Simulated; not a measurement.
# Troubleshooting: TiO2

The cell (6 atoms) is TiO2 as an experimental structure (space group P4_2/mnm). Source: COD entry 9004141; it may be a high-temperature, high-pressure or metastable form.

Theory: development build ahead of 0.2.0, DFT, PBE, PAW, plane waves, scalar-relativistic.

```yaml
crystal:
  lattice:
    - [4.593, 0.0, 0.0]
    - [0.0, 4.593, 0.0]
    - [0.0, 0.0, 2.959]
  atoms:
    - { symbol: Ti, position: [0.0, 0.0, 0.0], spin: 1.0 }
    - { symbol: Ti, position: [0.5, 0.5, 0.5], spin: 1.0 }
    - { symbol: O, position: [0.3051, 0.3051, 0.0] }
    - { symbol: O, position: [0.1949, 0.8051, 0.5] }
    - { symbol: O, position: [0.6949, 0.6949, 0.0] }
    - { symbol: O, position: [0.8051, 0.1949, 0.5] }
magnetization:
  spin_polarized: true
hamiltonian:
  xc: pbe
  pseudopotentials: { kind: paw }
basis:
  ecutwfc: 420
kpoints:
  mp_grid: { grid: [5, 5, 7] }
scf:
  occupations: { method: fermi_dirac, width: 0.03 }
  lower_state_search: "off"
  algorithm: density_mixing
  max_iter: 80
  mixing: { algorithm: anderson, ndim: 1, beta: 0.7, preconditioner: none }
output:
  forces: true
  stress: true
```

The starting density is a sum of atomic densities.

Gaps of semilocal functionals run low against measured ones. Only one magnetic start was run, with no search, so the state need not be the lowest.

Launched as:
```sh
dft run input.yaml --threads 2 --pin off --max-ram 5120MiB --backend cpu --events-out ev --progress --plain --runs-dir out
```

It took 37 s on 2 threads of AMD EPYC 9R45 96-Core Processor (Zen 5) (shared host), peak memory 0.38 GiB.

```tsv
iteration	Harris–Foulkes energy + 7278 (eV)	largest residual (eV)	M (μB)	absolute moment (μB)
1	0.7961	2.59e+00	0.00	0.45
2	-0.4351	8.61e+00	0.00	0.40
3	-8.8048	3.50e+01	0.00	0.08
4	-57.7721	6.63e+02	0.00	0.08
5	-552.2211	1.39e+03	0.02	0.03
6	-704.6985	2.49e+03	0.00	0.00
8	-1348.1847	3.72e+03	0.00	0.00
9	-1734.9666	3.79e+03	0.00	0.00
15	-1731.1211	3.78e+03	0.00	0.00
23	-1731.1236	3.78e+03	0.00	0.00
30	-1366.6205	3.78e+03	0.00	0.00
37	-1731.0926	3.78e+03	0.00	0.00
44	-1366.6114	3.78e+03	0.00	0.00
51	-1731.0901	3.78e+03	0.00	0.00
58	-1366.6176	3.78e+03	0.00	0.00
66	-1366.6006	3.78e+03	0.00	0.00
73	-1731.0195	3.78e+03	0.00	0.00
76	-1366.5817	3.78e+03	0.00	0.00
77	-1731.0605	3.78e+03	0.00	0.00
78	-1366.5779	3.78e+03	0.00	0.00
79	-1731.1900	3.78e+03	0.00	0.00
80	-1366.7496	3.78e+03	0.00	0.00
```

The run ends with: did not converge after 80 iterations: dr2 = 3.78e3 (threshold 1.00e-7), under the density mixer `anderson` [...]

**Question.** Diagnose the failure and say what to change.

**Answer.** The run falls into a cycle of 2 steps and the residual stays around 4e+03 eV: the energy estimate swings by 360 eV, as each step overshoots and the next one undoes it. The setting at fault is “linear mixing, β 0.7, no preconditioner”: with the default settings (MSR1 mixing, preconditioner Resta) the same cell converges in 14 iterations, non-magnetic, a gap of 1.90 eV on the k-mesh. Simple mixing is stable only while β stays under 2 divided by the largest eigenvalue of the (preconditioned) dielectric matrix; here it overshoots. Changes that cure it: mixing history raised to 8 (12 iterations); β lowered to 0.175 (70 iterations); a switch to direct minimisation allowed after 20 iterations, with a limit of 80 (59 iterations). Makes the iteration stable but too slow for the limit: Kerker preconditioner added (not converged after 80 iterations).
